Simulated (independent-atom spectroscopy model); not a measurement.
## SrRh₂: ion backscattering

Material: SrRh₂, density 8.555 g/cm³ (from a cell in the Crystallography Open Database). Calculated for a thin film: kinematic factor at the mean atomic weight, Rutherford cross section in the laboratory frame with L'Ecuyer screening, area = atoms × cross section. Energy loss, isotope splitting and nuclear resonances are left out, resolution is ideal, and atoms about as light as the ion give no peak.

Conditions: 2 MeV ⁴He ions, scattering angle 150°.

```
energy (keV)  assignment  relative intensity  kinematic factor  cross section (b/sr)
        1686          Sr                35.7            0.8431                  2.13
        1730          Rh               100.0            0.8648                  2.98
```
